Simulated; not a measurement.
Na₄BeAlSi₄ClO₁₂: gradients before and after relaxing the atoms

Start: a COD entry.

```cif
data_Na4BeAlSi4ClO12
_symmetry_space_group_name_H-M 'I-4'
_symmetry_Int_Tables_number 82
_cell_length_a 8.6400
_cell_length_b 8.6400
_cell_length_c 8.8730
_cell_angle_alpha 90.000
_cell_angle_beta 90.000
_cell_angle_gamma 90.000
loop_
_atom_site_label
_atom_site_type_symbol
_atom_site_symmetry_multiplicity
_atom_site_Wyckoff_symbol
_atom_site_fract_x
_atom_site_fract_y
_atom_site_fract_z
Na Na 8 g 0.1563 0.1972 0.1818
Be Be 2 c 0.0000 0.5000 0.2500
Al Al 2 d 0.5000 0.0000 0.2500
Si Si 8 g 0.0127 0.2533 0.4958
Cl Cl 2 a 0.0000 0.0000 0.0000
O12 O 8 g 0.1504 0.1343 0.4417
O16 O 8 g 0.3472 0.0385 0.6488
O20 O 8 g 0.4256 0.1486 0.1377
```

One atom of each set is listed; the run and its k-mesh use a cell of 23 atoms with edges of 7.55, 7.55, 7.55 Å.

Computed with an electronic-structure code: DFT, PBE, plane waves and PAW, scalar-relativistic, 420 eV cutoff, Γ-centred 4×4×4 k-points, Fermi–Dirac smearing 0.02 eV.

The largest force at the start is 0.65 eV/Å. Relaxing the ions at fixed cell moves them by 0.063 Å at most (atom 21, O) and 0.037 Å rms. End positions:

Na (0.1519, 0.1960, 0.1795)
Be (0.0000, 0.5000, 0.2500)
Al (0.5000, 0.0000, 0.2500)
Si (0.0142, 0.2538, 0.4958)
Cl (0.0000, 0.0000, 0.0000)
O12 (0.1509, 0.1327, 0.4379)
O16 (0.3476, 0.0412, 0.6495)
O20 (0.4185, 0.1470, 0.1372)

```tsv
site	moved (Å)	first shell before	first shell after	V_zz before (10²¹ V/m²)	η before
Na	0.044	4 O at 2.30–2.60 Å, 1 Cl at 2.71 Å	4 O at 2.29–2.61 Å, 1 Cl at 2.67 Å	-0.55	0.30
Be	0.000	4 O at 1.63 Å	4 O at 1.63 Å	-0.038	0.00
Al	0.000	4 O at 1.75 Å	4 O at 1.76 Å	-0.47	0.00
Si	0.014	4 O at 1.58–1.65 Å	4 O at 1.60–1.66 Å	-3.01	0.71
Cl	0.000	4 Na at 2.71 Å	4 Na at 2.67 Å	0.41	0.00
O12	0.037	2 Si at 1.64–1.65 Å, angle 141°	2 Si at 1.66 Å, angle 139°	8.05	0.25
O16	0.024	1 Si at 1.58 Å, 1 Be at 1.63 Å, angle 144°	1 Si at 1.60 Å, 1 Be at 1.63 Å, angle 142°	5.69	0.10
O20	0.063	1 Si at 1.61 Å, 1 Al at 1.75 Å, angle 135°	1 Si at 1.63 Å, 1 Al at 1.76 Å, angle 132°	6.04	0.42
```

**Question.** What are V_zz and η after the relaxation?

**Answer.** 

```csv
site,V_zz after,η after,change of V_zz
Na,-0.58,0.23,-0.03
Be,-0.031,0.00,+0.01
Al,-0.41,0.00,+0.06
Si,-2.95,0.70,+0.06
Cl,0.44,0.00,+0.03
O12,8.33,0.28,+0.28
O16,5.97,0.11,+0.28
O20,6.32,0.46,+0.28
```

The largest change of V_zz is on O16, from 5.69 to 5.97. In per cent, |V_zz| changes by +6 on Na, -2 on Si, +3 to +5 on O (all sites that start above 0.5).

Before: At this cell the principal stresses reach 5 GPa in size with PBE, which can matter for small gradients.

Of two timed runs behind this (inputs of 23 atoms), the shorter needed 30 s of wall time and the longer 98 s, on one thread of AMD EPYC 9R14 (Zen 4). Launch command: `dft run input.yaml --threads 1 --pin off --max-ram 3072MiB --backend cpu --events-out ev --progress --plain --runs-dir out`. The hosts were shared, and the program was a development build.
